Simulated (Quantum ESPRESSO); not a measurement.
# TiNi (Pm-3m) in Quantum ESPRESSO: notebook

One crystal, TiNi, is run at these levels: PBEsol+U, PBE; tasks: Hubbard U by linear response, phonons.

Program: Quantum ESPRESSO 7.5. These are calculated values, not measurements. Logs are shortened: lines on timing, memory, paths and dates and some standing lists are left out, and cuts for length are marked.

## 1. The crystal as given

Symmetry: Pm-3m, No. 221, cubic system. The conventional cell has a = 2.988 Å, b = 2.988 Å, c = 2.988 Å, α = 90.00°, β = 90.00°, γ = 90.00°. Ni (site symmetry m-3m) is surrounded by 8 Ti at 2.59 Å. Ti (site symmetry m-3m) is surrounded by 8 Ni at 2.59 Å.

The cell comes from a database or a generator and needn't be the stable form of this composition.

## 2. Hubbard U by linear response, PBEsol+U, collinear spin, ferromagnetic start

The input, pw.in:

```
&CONTROL
  calculation = 'scf'
  prefix = 'pwscf'
  outdir = './tmp'
  pseudo_dir = './pseudo'
  tprnfor = .true.
  tstress = .true.
  disk_io = 'low'
/
&SYSTEM
  ibrav = 0
  nat = 2
  ntyp = 2
  ecutwfc = 45
  ecutrho = 360
  nbnd = 25
  occupations = 'smearing'
  smearing = 'gaussian'
  degauss = 0.01469973
  nspin = 2
  starting_magnetization(1) = 0.0556
  starting_magnetization(2) = 0.0833
/
&ELECTRONS
  conv_thr = 4d-10
  electron_maxstep = 120
  mixing_beta = 0.3
/
ATOMIC_SPECIES
Ni    58.6934 ni_pbesol_v1.4.uspp.F.UPF
Ti    47.8670 ti_pbesol_v1.4.uspp.F.UPF
CELL_PARAMETERS angstrom
   2.9880661300    0.0000000000    0.0000000000
   0.0000000000    2.9880661300    0.0000000000
   0.0000000000    0.0000000000    2.9880661300
ATOMIC_POSITIONS crystal
Ni     0.0000000000    0.0000000000    0.0000000000
Ti     0.5000000000    0.5000000000    0.5000000000
K_POINTS automatic
8 8 8 0 0 0
HUBBARD {ortho-atomic}
U Ni-3d 0.0001
U Ti-3d 0.0001
```

The input, scf2.in:

```
&CONTROL
  calculation = 'scf'
  prefix = 'pwscf'
  outdir = './tmp'
  pseudo_dir = './pseudo'
  tprnfor = .true.
  tstress = .true.
  disk_io = 'low'
/
&SYSTEM
  ibrav = 0
  nat = 2
  ntyp = 2
  ecutwfc = 45
  ecutrho = 360
  nbnd = 25
  occupations = 'smearing'
  smearing = 'gaussian'
  degauss = 0.01469973
  nspin = 2
  starting_magnetization(1) = 0.0556
  starting_magnetization(2) = 0.0833
/
&ELECTRONS
  conv_thr = 1d-13
  electron_maxstep = 120
  mixing_beta = 0.3
  startingpot = 'file'
  startingwfc = 'file'
/
ATOMIC_SPECIES
Ni    58.6934 ni_pbesol_v1.4.uspp.F.UPF
Ti    47.8670 ti_pbesol_v1.4.uspp.F.UPF
CELL_PARAMETERS angstrom
   2.9880661300    0.0000000000    0.0000000000
   0.0000000000    2.9880661300    0.0000000000
   0.0000000000    0.0000000000    2.9880661300
ATOMIC_POSITIONS crystal
Ni     0.0000000000    0.0000000000    0.0000000000
Ti     0.5000000000    0.5000000000    0.5000000000
K_POINTS automatic
8 8 8 0 0 0
HUBBARD {ortho-atomic}
U Ni-3d 0.0001
U Ti-3d 0.0001
```

The input, hp.in:

```
&INPUTHP
  prefix = 'pwscf'
  outdir = './tmp'
  nq1 = 1
  nq2 = 1
  nq3 = 1
  conv_thr_chi = 1d-06
  niter_max = 80
  iverbosity = 1
  alpha_mix(1) = 0.15
/
```

Potentials or basis: GBRV 1.5 PBEsol.

Started as:

```bash
$ OMP_NUM_THREADS=1 pw.x -in pw.in > pw.out
$ OMP_NUM_THREADS=1 pw.x -in scf2.in > scf2.out
$ OMP_NUM_THREADS=1 hp.x -in hp.in > hp.out
```

pw.out:

```text
This program is part of the open-source Quantum ESPRESSO suite
     for quantum simulation of materials; please cite
[... 9 lines left out ...]
     --------------------
     sticks:   dense  smooth     PW     G-vecs:    dense   smooth      PW
     Sum         917     457    145                20719     7249    1357

     Using Slab Decomposition

     bravais-lattice index     =            0
     lattice parameter (alat)  =       5.6466  a.u.
     unit-cell volume          =     180.0393 (a.u.)^3
     number of atoms/cell      =            2
     number of atomic types    =            2
     number of electrons       =        30.00
     number of Kohn-Sham states=           25
     kinetic-energy cutoff     =      45.0000  Ry
     charge density cutoff     =     360.0000  Ry
     scf convergence threshold =      4.0E-10
     mixing beta               =       0.3000
     number of iterations used =            8  plain     mixing
     Exchange-correlation= SLA  PW   PSX  PSC
                           (   1   4  10   8   0   0   0)
     Hubbard projectors: ortho-atomic
     Hubbard parameters of DFT+U (Dudarev formulation) in eV:
     U(Ni-3d) =  0.0001
     U(Ti-3d) =  0.0001

     Internal variables: lda_plus_u =T, lda_plus_u_kind = 0

     Internal variables: orbital_resolved =F, hub_pot_fix =F, apply_U = F

     celldm(1)=   5.646627  celldm(2)=   0.000000  celldm(3)=   0.000000
     celldm(4)=   0.000000  celldm(5)=   0.000000  celldm(6)=   0.000000

     crystal axes: (cart. coord. in units of alat)
               a(1) = (   1.000000   0.000000   0.000000 )
               a(2) = (   0.000000   1.000000   0.000000 )
               a(3) = (   0.000000   0.000000   1.000000 )

     reciprocal axes: (cart. coord. in units 2 pi/alat)
               b(1) = (  1.000000  0.000000  0.000000 )
               b(2) = (  0.000000  1.000000  0.000000 )
               b(3) = (  0.000000  0.000000  1.000000 )

     PseudoPot. # 1 for Ni read from file:
     ni_pbesol_v1.4.uspp.F.UPF
     Pseudo is Ultrasoft + core correction, Zval = 18.0
     Generated by new atomic code, or converted to UPF format
     Using radial grid of  865 points,  6 beta functions with:
                l(1) =   0
                l(2) =   0
                l(3) =   1
                l(4) =   1
                l(5) =   2
                l(6) =   2
     Q(r) pseudized with 10 coefficients,  rinner =    0.980   0.980   0.980
                                                       0.980   0.980

     PseudoPot. # 2 for Ti read from file:
     ti_pbesol_v1.4.uspp.F.UPF
     Pseudo is Ultrasoft + core correction, Zval = 12.0
     Generated by new atomic code, or converted to UPF format
     Using radial grid of  851 points,  6 beta functions with:
                l(1) =   0
                l(2) =   0
                l(3) =   1
                l(4) =   1
                l(5) =   2
                l(6) =   2
     Q(r) pseudized with  6 coefficients,  rinner =    1.000   1.000   1.000
                                                       1.000   1.000

     atomic species   valence    mass     pseudopotential
     Ni               18.00    58.69340     Ni( 1.00)
     Ti               12.00    47.86700     Ti( 1.00)

     Starting magnetic structure
     atomic species   magnetization
     Ni              0.056
     Ti              0.083

     48 Sym. Ops., with inversion, found

   Cartesian axes

     site n.     atom                  positions (alat units)
         1        Ni     tau(   1) = (   0.0000000   0.0000000   0.0000000  )
         2        Ti     tau(   2) = (   0.5000000   0.5000000   0.5000000  )

     number of k points=    35  Gaussian smearing, width (Ry)=  0.0147
                       cart. coord. in units 2pi/alat
        k(    1) = (   0.0000000   0.0000000   0.0000000), wk =   0.0019531
        k(    2) = (   0.0000000   0.0000000   0.1250000), wk =   0.0117188
        k(    3) = (   0.0000000   0.0000000   0.2500000), wk =   0.0117188
        k(    4) = (   0.0000000   0.0000000   0.3750000), wk =   0.0117188
        k(    5) = (   0.0000000   0.0000000  -0.5000000), wk =   0.0058594
        k(    6) = (   0.0000000   0.1250000   0.1250000), wk =   0.0234375
[... 27 lines left out ...]
        k(   34) = (   0.3750000  -0.5000000  -0.5000000), wk =   0.0117188
        k(   35) = (  -0.5000000  -0.5000000  -0.5000000), wk =   0.0019531

     Dense  grid:    20719 G-vectors     FFT dimensions: (  36,  36,  36)

     Smooth grid:     7249 G-vectors     FFT dimensions: (  25,  25,  25)

     Check: negative core charge=   -0.000015
     Generating pointlists ...
     new r_m :   0.3572 (alat units)  2.0172 (a.u.) for type    1
     new r_m :   0.3572 (alat units)  2.0172 (a.u.) for type    2

     Initial potential from superposition of free atoms

     starting charge      27.0000, renormalised to      30.0000

     negative rho (up, down):  4.800E-04 4.062E-04

     STARTING HUBBARD OCCUPATIONS:

     =================== HUBBARD OCCUPATIONS ===================
     ------------------------ ATOM    1 ------------------------
     Tr[ns(  1)] (up, down, total) =   5.00000  3.00000  8.00000
     Atomic magnetic moment for atom   1 =   2.00000
     SPIN  1
     eigenvalues:
       1.000  1.000  1.000  1.000  1.000
     eigenvectors (columns):
       1.000  0.000  0.000  0.000  0.000
       0.000  1.000  0.000  0.000  0.000
       0.000  0.000  1.000  0.000  0.000
       0.000  0.000  0.000  1.000  0.000
       0.000  0.000  0.000  0.000  1.000
     occupation matrix ns (before diag.):
       1.000  0.000  0.000  0.000  0.000
       0.000  1.000  0.000  0.000  0.000
       0.000  0.000  1.000  0.000  0.000
       0.000  0.000  0.000  1.000  0.000
[... 35 lines left out ...]
     eigenvalues:
       0.000  0.000  0.000  0.000  0.000
     eigenvectors (columns):
       1.000  0.000  0.000  0.000  0.000
       0.000  1.000  0.000  0.000  0.000
       0.000  0.000  1.000  0.000  0.000
       0.000  0.000  0.000  1.000  0.000
       0.000  0.000  0.000  0.000  1.000
     occupation matrix ns (before diag.):
       0.000  0.000  0.000  0.000  0.000
       0.000  0.000  0.000  0.000  0.000
       0.000  0.000  0.000  0.000  0.000
       0.000  0.000  0.000  0.000  0.000
       0.000  0.000  0.000  0.000  0.000

     Number of occupied Hubbard levels =    9.0000

     Atomic wfc used for Hubbard projectors are orthogonalized

     Starting wfcs are   23 randomized atomic wfcs +    2 random wfcs

     Self-consistent Calculation

     iteration #  1     ecut=    45.00 Ry     beta= 0.30
     Davidson diagonalization with overlap
     ethr =  1.00E-02,  avg # of iterations =  5.1

     =================== HUBBARD OCCUPATIONS ===================
     ------------------------ ATOM    1 ------------------------
     Tr[ns(  1)] (up, down, total) =   0.29998  0.26126  0.56124
     Atomic magnetic moment for atom   1 =   0.03871
     SPIN  1
     eigenvalues:
       0.047  0.047  0.068  0.068  0.068
     eigenvectors (columns):
       0.120  0.993 -0.000  0.000 -0.000
      -0.000  0.000  0.215 -0.958  0.192
      -0.000  0.000  0.589 -0.029 -0.808
       0.993 -0.120  0.000 -0.000  0.000
       0.000 -0.000 -0.779 -0.287 -0.558
     occupation matrix ns (before diag.):
       0.047 -0.000 -0.000 -0.000  0.000
      -0.000  0.068 -0.000  0.000  0.000
      -0.000 -0.000  0.068  0.000  0.000
      -0.000  0.000  0.000  0.047 -0.000
[... 35 lines left out ...]
     eigenvalues:
       0.745  0.745  0.745  0.783  0.783
     eigenvectors (columns):
      -0.000 -0.000 -0.000  0.172 -0.985
      -0.219  0.240 -0.946 -0.000  0.000
      -0.639  0.698  0.325 -0.000  0.000
       0.000  0.000  0.000 -0.985 -0.172
       0.738  0.675  0.001  0.000 -0.000
     occupation matrix ns (before diag.):
       0.783 -0.000 -0.000  0.000  0.000
      -0.000  0.745 -0.000  0.000  0.000
      -0.000 -0.000  0.745  0.000  0.000
       0.000  0.000  0.000  0.783 -0.000
       0.000  0.000  0.000 -0.000  0.745

     Number of occupied Hubbard levels =    8.3984

     negative rho (up, down):  2.042E-04 1.899E-04

     total energy              =    -442.87512088 Ry
     estimated scf accuracy    <      65.46629767 Ry
[... 256 lines left out ...]
     iteration # 23     ecut=    45.00 Ry     beta= 0.30
     Davidson diagonalization with overlap
     ethr =  2.76E-11,  avg # of iterations =  1.7

     negative rho (up, down):  3.240E-04 3.240E-04

     Magnetic moment per site  (integrated on atomic sphere of radius R)
     atom   1 (R=0.357)  charge= 16.9767  magn= -0.0000
     atom   2 (R=0.357)  charge=  9.9889  magn= -0.0000

     End of self-consistent calculation

     =================== HUBBARD OCCUPATIONS ===================
     ------------------------ ATOM    1 ------------------------
     Tr[ns(  1)] (up, down, total) =   4.31942  4.31945  8.63888
     Atomic magnetic moment for atom   1 =  -0.00003
     SPIN  1
     eigenvalues:
       0.851  0.851  0.873  0.873  0.873
     eigenvectors (columns):
       0.094 -0.996 -0.000 -0.000 -0.000
       0.000 -0.000  0.213  0.165  0.963
       0.000 -0.000  0.660 -0.751 -0.017
      -0.996 -0.094  0.000  0.000  0.000
      -0.000  0.000 -0.721 -0.639  0.269
     occupation matrix ns (before diag.):
       0.851 -0.000 -0.000  0.000  0.000
      -0.000  0.873 -0.000  0.000  0.000
      -0.000 -0.000  0.873  0.000  0.000
       0.000  0.000  0.000  0.851 -0.000
[... 35 lines left out ...]
     eigenvalues:
       0.207  0.207  0.249  0.249  0.249
     eigenvectors (columns):
      -0.076  0.997 -0.000  0.000  0.000
       0.000  0.000  0.227 -0.882 -0.412
       0.000  0.000  0.630 -0.190  0.753
      -0.997 -0.076  0.000 -0.000 -0.000
      -0.000 -0.000 -0.743 -0.430  0.513
     occupation matrix ns (before diag.):
       0.207 -0.000 -0.000  0.000  0.000
      -0.000  0.249 -0.000  0.000  0.000
      -0.000 -0.000  0.249  0.000  0.000
       0.000  0.000  0.000  0.207 -0.000
       0.000  0.000  0.000 -0.000  0.249

     Number of occupied Hubbard levels =   10.9588

 ------ SPIN UP ------------

          k = 0.0000 0.0000 0.0000 (   925 PWs)   bands (ev):

   -87.0492 -47.5845 -47.5845 -47.5845 -40.6868 -16.8931 -16.8931 -16.8931
     8.3436  12.3064  12.3064  14.2312  14.2312  14.2312  16.6788  16.6788
    18.8476  18.8476  18.8476  24.8534  24.8534  24.8534  31.3651  31.3651
    34.7711
[... 227 lines left out ...]
   -87.0469 -47.5962 -47.5962 -47.5940 -40.5996 -17.1235 -17.1235 -17.0793
    13.2495  13.3661  13.3661  13.4599  14.3299  14.3299  14.9670  15.2382
    18.8679  19.3715  22.7563  22.8533  22.8533  24.3764  26.2247  27.2669
    27.2669

          k =-0.5000-0.5000-0.5000 (   912 PWs)   bands (ev):

   -87.0468 -47.5960 -47.5960 -47.5960 -40.5952 -17.1192 -17.1192 -17.1192
    13.3913  13.3913  13.3913  14.0509  14.0509  14.0509  14.9708  14.9708
    19.3823  19.3823  22.3349  24.2048  24.2048  24.2048  25.8307  25.8307
    25.8307

 ------ SPIN DOWN ----------

          k = 0.0000 0.0000 0.0000 (   925 PWs)   bands (ev):

   -87.0492 -47.5845 -47.5845 -47.5845 -40.6868 -16.8931 -16.8931 -16.8931
     8.3436  12.3063  12.3063  14.2311  14.2311  14.2311  16.6787  16.6787
    18.8476  18.8476  18.8476  24.8534  24.8534  24.8534  31.3651  31.3651
    34.7711
[... 227 lines left out ...]
   -87.0470 -47.5963 -47.5963 -47.5940 -40.5996 -17.1235 -17.1235 -17.0793
    13.2494  13.3660  13.3660  13.4599  14.3299  14.3299  14.9669  15.2381
    18.8679  19.3714  22.7563  22.8533  22.8533  24.3764  26.2247  27.2669
    27.2669

          k =-0.5000-0.5000-0.5000 (   912 PWs)   bands (ev):

   -87.0469 -47.5961 -47.5961 -47.5961 -40.5953 -17.1192 -17.1192 -17.1192
    13.3913  13.3913  13.3913  14.0509  14.0509  14.0509  14.9707  14.9707
    19.3823  19.3823  22.3348  24.2048  24.2048  24.2048  25.8307  25.8307
    25.8307

     the Fermi energy is    16.1854 ev

!    total energy              =    -462.28734764 Ry
     estimated scf accuracy    <          2.3E-10 Ry
     smearing contrib. (-TS)   =      -0.00388134 Ry
     internal energy E=F+TS    =    -462.28346630 Ry

     The total energy is F=E-TS. E is the sum of the following terms:
     one-electron contribution =    -255.98016785 Ry
     hartree contribution      =     143.26853656 Ry
     xc contribution           =     -53.06002212 Ry
     ewald contribution        =    -296.51182374 Ry
     Hubbard energy            =       0.00001085 Ry

     total magnetization       =    -0.00 Bohr mag/cell
     absolute magnetization    =     0.00 Bohr mag/cell

     convergence has been achieved in  23 iterations

     negative rho (up, down):  3.240E-04 3.240E-04

     Forces acting on atoms (cartesian axes, Ry/au):

     atom    1 type  1   force =     0.00000000    0.00000000    0.00000000
     atom    2 type  2   force =     0.00000000    0.00000000    0.00000000

     Total force =     0.000000     Total SCF correction =     0.000000

     Computing stress (Cartesian axis) and pressure

     negative rho (up, down):  3.240E-04 3.240E-04
          total   stress  (Ry/bohr**3)                   (kbar)     P=      -29.14
  -0.00019811   0.00000000   0.00000000          -29.14        0.00        0.00
   0.00000000  -0.00019811   0.00000000            0.00      -29.14        0.00
   0.00000000   0.00000000  -0.00019811            0.00        0.00      -29.14

=------------------------------------------------------------------------------=
   JOB DONE.
=------------------------------------------------------------------------------=
```

Run time: 3.9 min. Hardware: 1 thread of Arm Neoverse V1, shared host; peak memory 0.14 GiB.

Results:

* Free energy: -6289.7398 eV
* Pressure: -2.9 GPa
* Band gap on the k mesh: none (metal or under the smearing width)
* Net moment: 0.00 μB per cell
* Absolute moment: 0.00 μB per cell
* Valence electrons inside the program's atomic spheres: Ni 16.98; Ti 9.99
* Hubbard U from linear response: 7.01, 3.42 eV

Levels at points of the mesh, in eV from the Fermi level:
Spin up:
```
              k point  band 13  band 14  band 15  band 16  band 17  band 18
   (0.00, 0.00, 0.00)    -1.95    -1.95     0.49     0.49     2.66     2.66
  (0.00, 0.00, -0.50)    -2.06    -1.64    -0.72    -0.57     0.68     0.68
 (0.00, -0.50, -0.50)    -1.24    -0.70     0.49     0.49     0.96     2.36
(-0.50, -0.50, -0.50)    -2.13    -2.13    -1.21    -1.21     3.20     3.20
```
Spin down:
| k point | band 12 | band 13 | band 14 | band 15 | band 16 | band 17 | band 18 | band 19 |
| --- | --- | --- | --- | --- | --- | --- | --- | --- |
| (0.00, 0.00, 0.00) | -1.95 | -1.95 | -1.95 | 0.49 | 0.49 | 2.66 | 2.66 | 2.66 |
| (0.00, 0.00, -0.50) | -2.06 | -2.06 | -1.64 | -0.72 | -0.57 | 0.68 | 0.68 | 2.29 |
| (0.00, -0.50, -0.50) | -2.73 | -1.24 | -0.70 | 0.49 | 0.49 | 0.96 | 2.36 | 2.36 |
| (-0.50, -0.50, -0.50) | -2.13 | -2.13 | -2.13 | -1.21 | -1.21 | 3.20 | 3.20 | 6.15 |

Eigenvalues of the final occupation matrices:
```tsv
site	spin	trace	eigenvalues
Ni 1 3d	1	4.32	0.85 0.85 0.87 0.87 0.87
Ni 1 3d	2	4.32	0.85 0.85 0.87 0.87 0.87
Ti 2 3d	1	1.16	0.21 0.21 0.25 0.25 0.25
Ti 2 3d	2	1.16	0.21 0.21 0.25 0.25 0.25
```

Hubbard U from linear response:
```csv
site,manifold,U (eV)
1,Ni-3d,7.01
2,Ti-3d,3.42
```
On the first site the bare response is -0.552 and the screened one -0.097 eV⁻¹.

Caveat: the computed U isn't converged in cell size; the U is typed as a test and isn't derived for this compound. The state reached can hang on the start; a lower one may exist.

(Part 1 of 2 ends here.)
